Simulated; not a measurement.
## Stationary points along a deformation path in ZrO₂

Computed with DFT PBE, scalar-relativistic, plane waves, PAW. Settings: plane waves to 420 eV, k-mesh 8×8×8 (Γ-centred), Gaussian smearing 0.05 eV. No spin polarisation. Energies are free energies at this smearing, counted from the undisturbed cell; pressure is positive in compression.

Reference structure (relaxed at this level; this fluorite-type form isn't the usual structure):

```
Zr O
1.0
     0.00000    2.55790    2.55790
     2.55790    0.00000    2.55790
     2.55790    2.55790    0.00000
Zr O
1 2
Cartesian
  0.0000 0.0000 0.0000
  1.2789 1.2789 1.2789
  3.8368 3.8368 3.8368
```

At fixed volume and fractional coordinates, lengths along (0.000, 0.000, 1.000) are scaled against those across it; ρ is that ratio over its starting value. V = 11.157 Å³/atom. Δσ is the stress along the axis less the mean stress across it (compression positive).

```csv
ρ,ΔE (meV/atom),Δσ (GPa),space group
0.650,1425.3,87.50,I4/mmm
0.707,1104.5,91.87,I4/mmm
0.780,621.6,108.55,I4/mmm
0.850,262.6,70.31,I4/mmm
0.920,68.7,35.53,I4/mmm
0.960,16.5,17.38,I4/mmm
1.000,0.0,0.00,Fm-3m
1.050,23.8,-21.03,I4/mmm
1.100,91.3,-41.61,I4/mmm
1.200,340.2,-82.04,I4/mmm
1.300,716.2,-118.83,I4/mmm
1.414,1224.1,-133.86,I4/mmm
1.500,1569.0,-118.26,I4/mmm
```

Q: How does the stress give the slope of the energy, and where is the energy stationary?

A: Along the path d ln(length) is 2/3 d ln ρ on the axis and −1/3 d ln ρ across it, so dE/d ln ρ = −(2/3) V Δσ: the energy falls with ρ where Δσ is positive. Δσ vanishes or changes sign at ρ = 1.000 (Fm-3m), a minimum at 0.0 meV/atom. Pairs of stationary points between two samples would go unseen, and could change a minimum read from distant neighbours into a maximum. At ρ = 1.000 the cell is cubic, where symmetry alone makes the stress isotropic and the slope zero.

Q: Which shear constant sets the curvature at ρ = 1?

A: For a cubic crystal E/V = (2/3) C (ln ρ)² with C = C′ = (C11 − C12)/2, so Δσ = −2C ln ρ. The parabola of Δσ against ln ρ through ρ = 0.960, 1 and 1.050 gives C ≈ 214 GPa with the ions clamped, rough because the steps are large.

Q: Integrate that slope from ρ = 1 to 0.850 by the trapezoid rule.

A: With V/N in Å³ and 1 eV/Å³ = 160.2 GPa the slopes at ρ = 1.000, 0.960, 0.920, 0.850 are 0, -807, -1649, -3264 meV/atom per unit of ln ρ. The steps add 16.5 + 52.3 + 194.4 = 263.1 meV/atom, against 262.6 from the energies; the trapezoid rule misses the curvature of the slope within each step.

The gap closes along the scan, which can put kinks into the curve.

Cost: 13 runs of about 0.28 core-minutes in all, on AMD EPYC 7R43 (Zen 3) (shared hosts).